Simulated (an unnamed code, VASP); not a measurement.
Given: the input of a run of the unnamed code on CuO.

File input.yaml:

```yaml
crystal:
  lattice:
    - [2.375503953, -1.7359471401, 0.0]
    - [2.375503953, 1.7359471401, 0.0]
    - [-0.8718742338, 0.0, 5.1260186872]
  atoms:
    - { symbol: Cu, position: [0.0032, 0.4968, 0.0] }
    - { symbol: Cu, position: [0.4968, 0.0032, 0.5] }
    - { symbol: O, position: [0.5714, 0.4056, 0.2537] }
    - { symbol: O, position: [0.4056, 0.5714, 0.7537] }
hamiltonian:
  xc: rpbe
  pseudopotentials: { kind: paw }
kpoints:
  mp_grid: { grid: [10, 10, 5] }
scf:
  occupations: { method: fermi_dirac, width: 0.05 }
output:
  forces: true
  stress: true
  eigenvalues: true
```

Potentials or basis: unnamed-code PAW.

Run with:

```sh
$ dft run input.yaml --threads 2 --pin off --max-ram 5632MiB --backend cpu --events-out ev --progress --plain --runs-dir out
```

Q: Translate it to VASP 6.6.1. Potentials there: VASP PAW PBE potentials, release 64 (Cu, O).

A: As run (the cutoff follows the program's own potentials):

Contents of INCAR:

```
  ALGO = Normal
  EDIFF = 1E-6
  ENCUT = 520
  GGA = RP
  ISIF = 2
  ISMEAR = -1
  LASPH = T
  LCHARG = F
  LREAL = F
  LWAVE = F
  NBANDS = 25
  NELM = 80
  PREC = Accurate
  SIGMA = 0.05
```

File KPOINTS:

```
k-points
0
Gamma
  10 10 5
```

The input POSCAR:

```
CuO
1.0
    2.3755039530     -1.7359471401      0.0000000000
    2.3755039530      1.7359471401      0.0000000000
   -0.8718742338      0.0000000000      5.1260186872
Cu O
2 2
Direct
    0.0032000000      0.4968000000      0.0000000000
    0.4968000000      0.0032000000      0.5000000000
    0.5714000000      0.4056000000      0.2537000000
    0.4056000000      0.5714000000      0.7537000000
```

Potentials or basis: VASP PAW PBE potentials, release 64 (Cu, O).

Command:

```bash
$ cat potpaw_PBE.64/Cu/POTCAR potpaw_PBE.64/O/POTCAR > POTCAR
$ mpirun -np 1 vasp_std > vasp.out
```

Both were run:

|  | VASP | unnamed code | unnamed code less VASP |
| --- | --- | --- | --- |
| gap on the k mesh at the Fermi level (eV) | none | none | - |
| pressure (GPa) | 5.0 | 4.3 | -0.67 |
| largest component of the traceless stress (GPa) | 1.28 | 1.58 | +0.299 |
| rms of the force components (eV/Å) | 0.402 | 0.395 | -0.0074 |

Atom by atom the forces differ by 0.021 eV/Å (rms over components). A gap of «none» marks a metal or a gap that the smearing closes. The two sets of potentials don't hold the same shells in valence.

Caveats: the run has no spin polarisation; semilocal functionals often make such compounds metallic where correlation or magnetic order opens a gap, which also shifts bond lengths; the PAW data sets were made with another functional, which shifts forces and pressure a little (VASP); the pressure holds a Pulay correction of +0.6 GPa for the finite cutoff (unnamed code); the PAW data sets come from PBE, with cores solved anew for the run's functional, which leaves a small shift of forces and pressure (unnamed code).

How long it took:

|  | unnamed code | VASP |
| --- | --- | --- |
| wall time | 8.6 s | not given |
| run on | 2 threads | 1 core |
| processor | Arm Neoverse V1 | Intel Xeon 6975P-C (Granite Rapids) |
| launch command | `dft run input.yaml --threads 2 --pin off --max-ram 5632MiB --backend cpu --events-out ev --progress --plain --runs-dir out` | `mpirun -np 1 vasp_std > vasp.out` |

Each time is that of a single run on a host shared with other jobs, which can slow it. A time includes anything else that the run computed. The unnamed code was a development build.
